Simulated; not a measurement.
What does this script print? It uses an electronic-structure code, Python API.

The script, `robust.py`:
```python
"""Retry the SCF of LiAu with other mixing until it converges."""

import dft as az

system = (
    az.Lattice.cubic(3.083948)
    .space_group(221)
    .atom("Li", [0.0, 0.0, 0.0])
    .atom("Au", [0.5, 0.5, 0.5])
)

calc = (
    system.calculation()
    .functional("pbesol")
    .pseudopotentials("paw")
    .basis(420)
    .kpoints(8, center="gamma")
    .occupations("cold", width=0.05)
)

attempts = [
    dict(mixer="broyden", beta=0.8, budget=6),
    dict(mixer="broyden", beta=0.3, budget=10),
    dict(mixer="msr1", beta=0.2, budget=100),
]
for attempt in attempts:
    try:
        out = calc.mixing(attempt["mixer"], beta=attempt["beta"]).scf(max_iterations=attempt["budget"]).run(threads=1, pin="off")
    except az.NonConvergedError as error:
        print(attempt, "->", str(error).split(";")[0][:110])
        continue
    print(attempt, "-> converged in", out.report["n_iterations"], "iterations, F =", round(out.report["free_energy_ev"], 5), "eV")
    break
else:
    raise SystemExit("no attempt converged")
```

```console
$ python robust.py
{'mixer': 'broyden', 'beta': 0.8, 'budget': 6} -> converged in 5 iterations, F = -13211.08776 eV
```

Reading the output:
- Total energies depend on the potentials; only differences at equal settings carry meaning. A total without «per atom» is that of the cell as typed.
- The mesh is modest for a metal, so energies can be off by several to tens of meV an atom and pressures by half a GPa or more; differences at equal mesh fare better.
- Spin-orbit coupling, which matters for elements this heavy, is left out.
- The structure comes from a database of computed cells and needn't be a stable or known phase.
- Wall time of the script: 0.6 s on 1 thread of AMD EPYC 9R05 (Zen 5), with other jobs on the host, peak memory 0.33 GiB.

(Lines on the test bed's own set-up are left out of the output.)
